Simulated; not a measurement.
## CsCaH3, space group Pm-3m: a calculation of the dielectric tensor and Born charges, step by step

With the program through its Python package.

Typed at the interpreter:
```pycon
>>> import warnings
>>> import dft as az
>>> import numpy as np
>>> warnings.simplefilter("ignore", az.DeckWarning)
>>> xtal = (
...     az.Lattice.from_parameters(4.621186, 4.621186, 4.621186, alpha=90.0, beta=90.0, gamma=90.0)
...     .atom("Cs", (0.0, 0.0, 0.0))
...     .atom("Ca", (0.5, 0.5, 0.5))
...     .atom("H", (0.5, 0.0, 0.5))
...     .atom("H", (0.0, 0.5, 0.5))
...     .atom("H", (0.5, 0.5, 0.0))
... )
>>> xtal.resolved().tree()["lattice"]
((4.621186, 0.0, 0.0), (2.82966032158228e-16, 4.621186, 0.0), (2.82966032158228e-16, 2.82966032158228e-16, 4.621186))
>>> # an insulator: whole occupations
>>> calculation = (
...     xtal.calculation()
...     .functional("pbesol", dispersion="d3bjatm")
...     .basis(320, density_ratio=6)
...     .kpoints(length=12)
...     .scf(tolerance=1e-09, max_iterations=100, extra_bands=2)
...     .occupations("fixed")
...     .dielectric()
... )
>>> done = calculation.run(threads=1, backend="cpu")

>>> response = done.dielectric
>>> eps = np.asarray(response.eps_inf)
>>> print(f"mean eps_inf {np.trace(eps) / 3:.3f}, fraction of exact exchange 1/eps = {3 / np.trace(eps):.3f}")
mean eps_inf 3.560, fraction of exact exchange 1/eps = 0.281
>>> print(np.array2string(eps, precision=3, suppress_small=True))
[[3.56 0.   0.  ]
 [0.   3.56 0.  ]
 [0.   0.   3.56]]
>>> for site, z in zip(done.lattice.sites, response.zstar_e):
...     print(f"{site.symbol:2s} Z* trace/3 = {np.trace(z) / 3:+.3f} e")
...
Cs Z* trace/3 = +1.115 e
Ca Z* trace/3 = +1.922 e
H  Z* trace/3 = -1.012 e
H  Z* trace/3 = -1.012 e
H  Z* trace/3 = -1.012 e
>>> print(f"charge neutrality missed by {response.zstar_sum_residual_pre_e:.4f} e before the sum rule")
charge neutrality missed by 0.0006 e before the sum rule
```

Reading the output:
- These settings explore the input space; cutoff and mesh may be short of convergence.
- The cutoff lies under the one recommended for these potentials.
- With fixed filling the reported Fermi level is the top filled level among the k-points of the SCF.
- The k-point mesh is coarse, and energy and stress weren't tested for convergence.
- Pressure is positive in compression.
- The structure comes from a database of computed cells and needn't be a stable or known phase.
- This is the electronic (clamped-ion) response; a semilocal gap that is too small tends to raise it. The typed mesh is that of the SCF; the response is solved on denser meshes that the run picks.
- The script silences the warnings on its input, which a real study should read.
- Wall time of the script: 10 s on 1 thread of Intel(R) Xeon(R) 6975P-C (Granite Rapids), with other jobs on the host, peak memory 0.51 GiB.

(Lines on the test bed's own set-up are left out of the output.)
